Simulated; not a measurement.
Boltzmann transport of InGa₃N₄ at constant τ

The calculation used DFT PBEsol, scalar-relativistic, plane waves, PAW. Plane waves to 420 eV; Γ-centred k mesh 12×12×4; Gaussian smearing of 0.02 eV. No spin polarisation.

Equilibrium structure at this level:
```xyz
8
Lattice="3.2640 0.0000 0.0000 -1.6320 2.8267 0.0000 0.0000 0.0000 10.7136" Properties=species:S:1:pos:R:3 pbc="T T T"
In    0.0000    0.0000   10.6907
Ga    1.6320    0.9422    2.7787
Ga    1.6320    0.9422    7.9067
Ga    0.0000    0.0000    5.3412
N     1.6320    0.9422    0.8554
N     1.6320    0.9422    5.9578
N     0.0000    0.0000    3.3931
N     0.0000    0.0000    8.5212
```

Constant relaxation time and rigid bands. The levels are interpolated over the whole zone and filled by a Fermi function at the stated temperature, with the chemical potential set by the electron count. The Kohn–Sham gap on the mesh is 0.68 eV and isn't corrected.

(1) Give the Seebeck coefficient (μV/K; xx, yy, zz) and the conductivity masses (m_e; principal values, sorted) at 300 K against doping (cm⁻³).

(2) At 10¹⁸ cm⁻³, which carrier is lighter?

Answers

(1)
```
doping S               m*
n 1e18  -221 -221 -223   0.12 0.13 0.13
n 1e19     -77 -77 -79   0.14 0.15 0.15
n 1e20     -23 -23 -24   0.21 0.24 0.24
n 1e21        -8 -8 12   0.56 0.56 1.03
p 1e18     628 628 585  1.06 1.06 30.14
p 1e19     430 430 387  1.06 1.06 30.53
p 1e20     232 232 197  1.06 1.06 34.23
p 1e21        55 55 67  1.10 1.10 42.06
```

(2) Electrons, 0.13 against 1.56 m_e (harmonic means of the principal values).

Whether InGa3N4 exists in this form wasn't checked.

Cost: 1 run of about 84 core-minutes, on Intel Xeon Processor @ 2.50GHz (Skylake/Cascade Lake) (shared hosts).